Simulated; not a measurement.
**Energy ranking of RhCl3 structures**

All numbers below come from an electronic-structure code, DFT PBE, scalar-relativistic, plane waves, PAW. All cells share a 420 eV cutoff and Γ-centred k meshes spaced at most about 0.3 Å⁻¹ (about 0.25 or finer for metals, 2π included). Spin is collinear in cells that carry moments; the others ran without spin or lost their moments.

Formation energies are uncorrected and refer to the elements' standard structures at the same level (Cl₂ as a molecule).

All energies are static (0 K, no zero-point motion). Only the structures computed here compete, so a lower one can exist. No dispersion correction is applied, so the spacing and binding between layers, chains or molecules are poorly described (C2/m), and this can change margins and order among such cells. Kohn–Sham gaps at this level usually fall short of measured ones. Another magnetic order may lie lower.

Invented guesses and database cells were relaxed alike, and ends that match in structure, energy and magnetic state were merged. ΔE counts from the first row. Coordination counts Cl atoms around Rh (those within 1.25 times the shortest such distance or 1.15 times the sum of covalent radii; a plus sign parts nearer from farther groups; the shortest distance is added where it is long for a bond). The ends were matched against large subsets of the Crystallography Open Database and the Materials Project, so a missing match doesn't prove that a structure is unreported.

| # | reached from | type and space group | atoms | Å³/atom | coordination | ΔE (meV/atom) | gap on mesh (eV) | moments | in databases |
| --- | --- | --- | --- | --- | --- | --- | --- | --- | --- |
| 1 | a cell as deposited in COD | C2/m (No. 12) | 8 | 26.5 | Rh 6 | 0 | 1.53 | none | COD |
| 2 | ReO3 type (Pm-3m) | ReO3, Pm-3m (No. 221) | 4 | 27.5 | Rh 6 | 441 | 0.00 | parallel, 0.9 μB | no match |
| 3 | A15 type (Pm-3n) | Pm-3n (No. 223) | 8 | 19.5 | Rh 12 from 3.0 Å | 1274 | 0.00 | parallel, 2.1 μB | no match |
| 4 | Ti3Os type (Fm-3m) | BiF3 (D0_3), Fm-3m (No. 225) | 4 | 18.6 | Rh 8+6 from 2.9 Å | 1304 | 0.00 | parallel, 1.7 μB | no match |
| 5 | Cu3Au (L1_2) type (Pm-3m) | Pm-3m (No. 221) | 4 | 20.2 | Rh 12 from 3.1 Å | 1460 | 0.00 | parallel, 2.1 μB | no match |

The lowest: Space group C2/m (No. 12), monoclinic, a = 6.076 Å, b = 10.524 Å, c = 6.892 Å, β = 105.7°. Rh has 6 Cl at 2.36 Å; around Cl on a site of symmetry 1 lie 2 Rh at 2.36 Å; Cl on a site of symmetry m has 2 Rh at 2.36 Å. Its energy over the elements is −0.684 eV/atom. It is a structure that the Crystallography Open Database (COD) lists.

```xyz
8
Lattice="3.0382 -5.2621 0.0000 3.0382 5.2621 0.0000 -1.8648 0.0000 6.6352" Properties=species:S:1:pos:R:3 pbc="T T T"
Rh    3.0382    3.5080    0.0000
Rh    3.0382   -3.5080    0.0000
Cl    4.1140   -1.8634    1.3085
Cl    0.0977   -1.8634    5.3268
Cl    3.3251    0.0000    5.3264
Cl    0.8865    0.0000    1.3088
Cl    4.1140    1.8634    1.3085
Cl    0.0977    1.8634    5.3268
```

The second: Space group Pm-3m (No. 221), cubic, a = 4.790 Å. Rh is surrounded by 6 Cl at 2.39 Å; Cl is surrounded by 2 Rh at 2.39 Å. Counting Cl atoms around Rh, the first and the second both have Rh 6. Cells relaxed within their symmetry can be saddle points.

```cif
data_structure
_symmetry_space_group_name_H-M 'Pm-3m'
_symmetry_Int_Tables_number 221
_cell_length_a 4.7898
_cell_length_b 4.7898
_cell_length_c 4.7898
_cell_angle_alpha 90.000
_cell_angle_beta 90.000
_cell_angle_gamma 90.000
_cell_volume 109.89
loop_
_atom_site_label
_atom_site_type_symbol
_atom_site_symmetry_multiplicity
_atom_site_Wyckoff_symbol
_atom_site_fract_x
_atom_site_fract_y
_atom_site_fract_z
_atom_site_occupancy
Rh1 Rh 1 a 0.00000 0.00000 0.00000 1
Cl1 Cl 3 d 0.50000 0.00000 0.00000 1
```

Some candidate types were left out of the draw beforehand, so a known form may be missing.
